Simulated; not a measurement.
# LuAu2 (I4/mmm): reference runs

How does LuAu2 come out in PBE? The cell is run as given and disturbed.

All numbers are computed with an electronic-structure code; they aren't measurements. Logs are shortened: lines on timing, memory, paths and dates and some standing lists are left out, and cuts for length are marked.

### Step 1. Starting point

The structure is tetragonal, space group I4/mmm (No. 139). The conventional cell has a = 3.645 Å, b = 3.645 Å, c = 8.897 Å, α = 90.00°, β = 90.00°, γ = 90.00°. Around Au (site symmetry 4mm) lie 5 Au at 2.92 to 3.00 Å and 5 Lu at 2.96 to 2.99 Å. Lu (site symmetry 4/mmm) is surrounded by 10 Au at 2.96 to 2.99 Å.

The cell comes from a database or a generator and needn't be the stable form of this composition.

### Step 2. Single point, PBE

input.yaml

```yaml
crystal:
  lattice:
    - [-1.8224689, 1.8224689, 4.44870618]
    - [1.8224689, -1.8224689, 4.44870618]
    - [1.8224689, 1.8224689, -4.44870618]
  atoms:
    - { symbol: Au, position: [0.33605799, 0.33605799, 0.0] }
    - { symbol: Au, position: [0.66394201, 0.66394201, 0.0] }
    - { symbol: Lu, position: [0.0, 0.0, 0.0] }
hamiltonian:
  xc: pbe
  pseudopotentials: { kind: paw }
kpoints:
  mp_grid: { grid: [10, 10, 10] }
scf:
  occupations: { method: fermi_dirac, width: 0.05 }
output:
  forces: true
  stress: true
  eigenvalues: true
```

Potentials or basis: built-in PAW.

On the command line:

```bash
dft run input.yaml --threads 2 --pin off --max-ram 5120MiB --backend cpu --events-out ev --progress --plain --runs-dir out
```

What it wrote:

```text
Warning: RAYON_NUM_THREADS=2 ignored (pool sized by the plan → 2); use --threads N
Engine: dft, aarch64-unknown-linux-gnu
Pseudopotentials: kind: paw
Pseudopotential: Au, paw, valence charge 19, recommended cutoff 420 eV (normal), Au.paw
Pseudopotential: Lu, paw, valence charge 25, recommended cutoff 420 eV (normal), Lu.paw
Functional definition: PBE
  parameter kappa = 0.804
  parameter beta = 0.06672455060314922
  exchange = pbe_x(kappa = kappa, mu = beta*pi^2/3)
  correlation = pbe_c(beta = beta)
Crystal: 3 atoms, lattice volume = 59.104 Å³
Basis set: ecut = 420 eV, 1147 PW (Γ), exchange–correlation on 72×72×72 points (8 copies of the dense FFT grid, shifted against one another)
Bands: 38, of which v1, the nominal top of the filled ones, is band 32 counted from 1 (31 counted from 0)
Symmetry: 16 space group operations
Space group: I4/mmm (ITA 139), of the structure as read, at distance tolerance 3.9e-5 Å
k-points: 102 of 1000
Non-local potential: Au, projectors of the file, l = 0: 3, l = 1: 2, l = 2: 2, l = 3: 1
Non-local potential: Lu, projectors of the file, l = 0: 3, l = 1: 2, l = 2: 2, l = 3: 3
PAW form: soft (Blöchl's): semilocal exchange-correlation on the pseudo side does not see the compensation charge
PAW one-centre angular grid: Au, 590 points (default); XC on 64 Gauss nodes
PAW one-centre angular grid: Lu, 590 points (default); XC on 64 Gauss nodes
Initial density: superposition of atomic densities (neutral atoms: chi_scale 0, normalization atom), corrected by the library's trained network
Initial wavefunctions: pseudopotential atomic-orbital guess
Functional: x = pbe(κ = 0.804, μ = 0.2195149727645171), c = pbe(β = 0.06672455060314922)
SCF iter   1: F=—  HF=-41033.642796 eV  |F-HF|=—  |Δ(HF+E_count)|=         —  Δρ=1.84e-3  dr2=1.37e-3  ethr=1.77e-3  ⟨swp⟩=5.7  Hψ=17916  notcnv=0  defer=1
preconditioner: auto → Kerker (q_TF=auto, 2.757 Å⁻¹)  [metal: Δε(μ)=0.071 eV  Ē_g=11.506 eV  σ=0.050 eV  W_gap=0.32  n_scr=22 (ndim 8)  ℏωp=32.4 eV  f_vac=0.000  D(μ)=0.89/eV (n_scr^D=2)]
SCF iter   2: F=—  HF=-41033.641877 eV  |F-HF|=—  |Δ(HF+E_count)|=   9.19e-4  Δρ=1.09e-3  dr2=5.70e-4  ethr=2.18e-6  ⟨swp⟩=3.5  Hψ=10958  notcnv=0  defer=49
SCF iter   3: F=—  HF=-41033.642006 eV  |F-HF|=—  |Δ(HF+E_count)|=   1.29e-4  Δρ=6.49e-4  dr2=2.20e-4  ethr=9.05e-7  ⟨swp⟩=3.0  Hψ=7183  notcnv=0  defer=49
SCF iter   4: F=—  HF=-41033.641911 eV  |F-HF|=—  |Δ(HF+E_count)|=   9.47e-5  Δρ=1.79e-4  dr2=1.38e-5  ethr=3.49e-7  ⟨swp⟩=3.2  Hψ=8076  notcnv=0  defer=49
SCF iter   5: F=—  HF=-41033.641915 eV  |F-HF|=—  |Δ(HF+E_count)|=   3.21e-6  Δρ=6.85e-5  dr2=2.13e-6  ethr=2.19e-8  ⟨swp⟩=2.2  Hψ=6685  notcnv=0  defer=49
SCF iter   6: F=—  HF=-41033.641915 eV  |F-HF|=—  |Δ(HF+E_count)|=   3.85e-8  Δρ=1.67e-5  dr2=1.63e-7  ethr=3.38e-9  ⟨swp⟩=2.0  Hψ=6712  notcnv=0  defer=49
SCF iter   7: F=-41033.641915 eV  HF=-41033.641915 eV  |F-HF|=7.42e-10  |Δ(HF+E_count)|=  3.78e-10  Δρ=5.61e-6  dr2=1.27e-8  ethr=1.59e-10  ⟨swp⟩=10.9  Hψ=24298  notcnv=0
SCF 1 converged in 7 iterations: F = -41033.641915 eV  dr2 = 1.27e-8
SCF converged after 7 iterations
Free energy (F): -41033.641915 eV
Harris-Foulkes:  -41033.641915 eV  (|F-HF|=7.42e-10)
Internal energy: -41033.634764 eV  (E = F + TS)
E sigma→0 (E₀):  -41033.638339 eV
Entropy (-TS):   -0.007151 eV (-2.384 meV/atom)
Fermi energy:    18.942753 eV
--- Per-component energies (eV) ---
  E_band       = -371.762916
  E_kinetic    = 1630.327915
  E_local      = -9784.303003  (includes V_loc(G=0)·N_el)
  E_nonlocal   = 719.151070
  E_hartree    = 4122.067316
  E_xc         = -677.324623
  E_vxc        = -812.889966  (∫ρ·V_xc dr)
  E_paw        = -26785.352287  (= ΣΔE_a)
  E_vpaw       = -368.186734  (= ΣTr[D̂ρ^β])
  E_aug_tail   = 0.002827  (compensation charges beyond the density's cutoff)
  E_ewald      = -10258.203979
  E_smearing   = -0.007151  (= −TS)
  E_closure    = -0.000000  (closes the sum)
  Σ components = -41033.641915   (vs F -41033.641915, Δ=0.00e0)
--- Forces (eV/Å), atoms counted from 1 ---
  atom   1  Au    -0.00000000    -0.00000000    -0.08747278
  atom   2  Au     0.00000000     0.00000000     0.08747278
  atom   3  Lu    -0.00000000     0.00000000     0.00000000
  max |Σ_I F_I| component: 2.78e-17 eV/Å
--- Stress (GPa, compression-positive) ---
        3.523057       0.000000      -0.000000
        0.000000       3.523057       0.000000
       -0.000000       0.000000       3.908462
  P = ⅓ Tr σ = 3.6515 GPa (36.515 kbar)
--- Band table (eV; the first three rows and the last of 102) ---
  k-point 0: bands = ["-87.0483", "-87.0424", "-38.5284", "-38.4698", "-38.4698", "-38.4492", "-38.4287", "-38.4287", "-37.1973", "-7.9237", "-7.8553", "-7.8553", "10.1633", "13.1263", "13.7843", "13.8371", "13.8958", "13.8958", "13.9213", "13.9795", "14.0282", "14.0688", "14.0688", "14.1840", "14.2350", "14.4682", "14.4682", "14.7181", "14.7181", "15.6319", "17.9450", "20.6395", "20.9749", "21.0055", "21.0055", "23.9642", "26.6377", "28.2228"]
  k-point 1: bands = ["-87.0481", "-87.0426", "-38.5278", "-38.4708", "-38.4705", "-38.4454", "-38.4337", "-38.4287", "-37.1959", "-7.9199", "-7.8719", "-7.8697", "10.4640", "13.2107", "13.5801", "13.8213", "13.8890", "13.8986", "13.9393", "13.9740", "14.0155", "14.0633", "14.1417", "14.1471", "14.1492", "14.4986", "14.5282", "14.5888", "14.8833", "15.5628", "18.2261", "20.0053", "20.7101", "20.7858", "22.6345", "23.5895", "26.5659", "26.8111"]
  k-point 2: bands = ["-87.0475", "-87.0431", "-38.5260", "-38.4735", "-38.4701", "-38.4464", "-38.4375", "-38.4285", "-37.1928", "-7.9124", "-7.9112", "-7.9070", "11.2375", "13.2260", "13.4460", "13.6471", "13.8899", "13.9147", "14.0059", "14.0216", "14.0461", "14.0812", "14.0847", "14.1495", "14.1725", "14.4575", "14.4662", "14.5625", "15.1209", "15.6504", "18.7157", "19.6971", "20.1408", "21.0065", "22.3015", "23.6849", "25.7713", "26.2796"]
  k-point 101: bands = ["-87.0466", "-87.0440", "-38.5040", "-38.4772", "-38.4743", "-38.4743", "-38.4243", "-38.4243", "-37.1930", "-7.9386", "-7.8535", "-7.8535", "12.1740", "12.6455", "12.7754", "12.9079", "13.6151", "13.6151", "13.6706", "13.9441", "14.0322", "14.0636", "14.0636", "14.3136", "14.3136", "14.4547", "14.9995", "15.1344", "15.1344", "15.1817", "16.0614", "20.6102", "22.8352", "23.0242", "23.0242", "23.4603", "23.4603", "24.0443"]
```

Wall time 6.4 s (2 threads of Arm Neoverse V2, shared host); peak memory 0.46 GiB.

Results:

| Quantity | Value |
| --- | --- |
| Free energy | -41033.6419 eV |
| Pressure | 3.7 GPa |
| Largest force | 0.087 eV/Å |
| Band gap on the k mesh | none (metal or under the smearing width) |

Forces in eV/Å, atoms in the order of the input:
```
Au   0.000  0.000 -0.087
Au   0.000  0.000  0.087
Lu   0.000  0.000  0.000
```

Levels at points of the mesh, in eV from the Fermi level:
```csv
k point,band 27,band 28,band 29,band 30,band 31,band 32,band 33,band 34,band 35,band 36
"(0.00, 0.00, 0.00)",-4.47,-4.22,-4.22,-3.31,-1.00,1.70,2.03,2.06,2.06,5.02
"(0.00, 0.00, -0.50)",-3.74,-3.65,-3.52,-2.87,-1.19,-0.74,1.07,1.94,2.57,4.39
"(0.00, -0.50, 0.00)",-4.08,-3.87,-3.34,-3.21,-2.54,0.52,0.81,2.76,3.04,4.95
"(-0.50, -0.50, -0.50)",-3.94,-3.81,-3.81,-3.76,-2.88,1.67,3.89,4.08,4.08,4.52
```

The run has no spin-orbit coupling, so splittings on Au, Lu are missing.

### Step 3. Single point, PBE (atoms moved at random, drawn with an rms of 0.05 Å)

Changes to input.yaml since step 2:

```diff
@@ -6,5 +6,5 @@
   atoms:
-    - { symbol: Au, position: [0.33605799, 0.33605799, 0.0] }
-    - { symbol: Au, position: [0.66394201, 0.66394201, 0.0] }
-    - { symbol: Lu, position: [0.0, 0.0, 0.0] }
+    - { symbol: Au, position: [0.345065, 0.345823, 0.026224] }
+    - { symbol: Au, position: [0.684093, 0.665393, 0.016982] }
+    - { symbol: Lu, position: [0.007943, 0.008793, 0.014937] }
 hamiltonian:
```

Potentials or basis: built-in PAW.

On the command line:

```bash
dft run input.yaml --threads 2 --pin off --max-ram 5120MiB --backend cpu --events-out ev --progress --plain --runs-dir out
```

What it wrote:

```text
Warning: RAYON_NUM_THREADS=2 ignored (pool sized by the plan → 2); use --threads N
[... 4 set-up lines as earlier in the session ...]
[... 60 lines left out ...]
  P = ⅓ Tr σ = 3.6049 GPa (36.049 kbar)
--- Band table (eV; the first three rows and the last of 504) ---
  k-point 0: bands = ["-87.0451", "-87.0268", "-38.5164", "-38.4676", "-38.4654", "-38.4446", "-38.4130", "-38.4124", "-37.2050", "-7.9312", "-7.8601", "-7.8597", "10.1586", "13.0768", "13.7388", "13.8113", "13.8993", "13.9026", "13.9590", "13.9836", "14.0341", "14.0622", "14.0639", "14.1652", "14.2856", "14.4496", "14.5080", "14.7369", "14.7397", "15.7050", "17.9948", "20.5654", "20.8783", "21.0103", "21.0188", "23.9417", "26.6584", "28.1655"]
  k-point 1: bands = ["-87.0450", "-87.0269", "-38.5160", "-38.4699", "-38.4652", "-38.4405", "-38.4177", "-38.4123", "-37.2036", "-7.9276", "-7.8760", "-7.8743", "10.4592", "13.1629", "13.5529", "13.7889", "13.9000", "13.9073", "13.9252", "13.9732", "14.0163", "14.0580", "14.1291", "14.1425", "14.2093", "14.4801", "14.5273", "14.6478", "14.9360", "15.6359", "18.2554", "19.9614", "20.6559", "20.7825", "22.5822", "23.5764", "26.5927", "26.7639"]
  k-point 2: bands = ["-87.0448", "-87.0270", "-38.5148", "-38.4727", "-38.4655", "-38.4376", "-38.4241", "-38.4119", "-37.2006", "-7.9192", "-7.9160", "-7.9114", "11.2355", "13.2043", "13.4083", "13.6014", "13.9066", "13.9257", "13.9787", "14.0214", "14.0419", "14.0713", "14.1096", "14.1536", "14.1625", "14.4627", "14.5142", "14.5744", "15.1806", "15.7089", "18.7360", "19.6664", "20.1239", "20.9865", "22.3082", "23.6074", "25.7486", "26.2883"]
  k-point 503: bands = ["-87.0447", "-87.0272", "-38.4934", "-38.4743", "-38.4685", "-38.4680", "-38.4098", "-38.4094", "-37.2003", "-7.9468", "-7.8582", "-7.8577", "12.0937", "12.6810", "12.7582", "13.0033", "13.5991", "13.6489", "13.6887", "13.9491", "14.0245", "14.0559", "14.0560", "14.3039", "14.3179", "14.4242", "15.0242", "15.0575", "15.0689", "15.3409", "16.0274", "20.5619", "22.8525", "23.0942", "23.0979", "23.4577", "23.4683", "24.0190"]
```

Run time: 59 s. Hardware: 2 threads of Arm Neoverse V2, shared host; peak memory 1.1 GiB.

Results:

- Free energy: -41033.6307 eV
- Pressure: 3.6 GPa
- Largest force: 0.298 eV/Å
- Band gap on the k mesh: none (metal or under the smearing width)

Forces on the atoms (eV/Å):
```
Au  -0.139 -0.027  0.261
Au   0.177 -0.146 -0.142
Lu  -0.037  0.173 -0.119
```

Stress tensor (GPa, compression positive):
```
 3.41 -0.06  0.20
-0.06  3.44 -0.08
 0.20 -0.08  3.97
```

Spin-orbit coupling is left out, which matters for the levels of Au, Lu.
